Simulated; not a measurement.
# InTe: the effect of functional

InTe:

```
Te In
1.0
     3.80310    0.00000    0.00000
     0.00000    3.80310    0.00000
     0.00000    0.00000    3.80310
Te In
1 1
Direct
  0.50000 0.50000 0.50000
  0.00000 0.00000 0.00000
```

The cell comes from a database or a generator and needn't be the stable form of this composition.

The cell isn't the ideal one: volume scaled by 0.94.

Alike in all runs:

- Program: an electronic-structure code
- Task: single point
- Potentials or basis: built-in PAW
- Cutoff: 420 eV (not typed: the program's choice for these potentials)
- k mesh: 7 × 7 × 7
- Occupations: fermi-dirac, width 0.05 eV
- Spin: no spin polarisation

```csv
functional,pressure (GPa)
LDA,?
PBE,2.4
PBEsol,-0.7
```

Task: What does the run with functional LDA give?

Result: Pressure -1.8 GPa.

Caveats: the PAW data sets come from PBE, with cores solved anew for the run's functional, which leaves a small shift of forces and pressure (some runs).

Wall time of the runs with 2 atoms in the input: PBEsol single point, 1.6 s; PBE single point, 2.2 s; LDA single point, 2.2 s. They ran on 2 threads of Intel Xeon at 2.5 GHz (Skylake/Cascade Lake). This isn't a like-for-like benchmark. The hosts were shared, and the program was a development build.
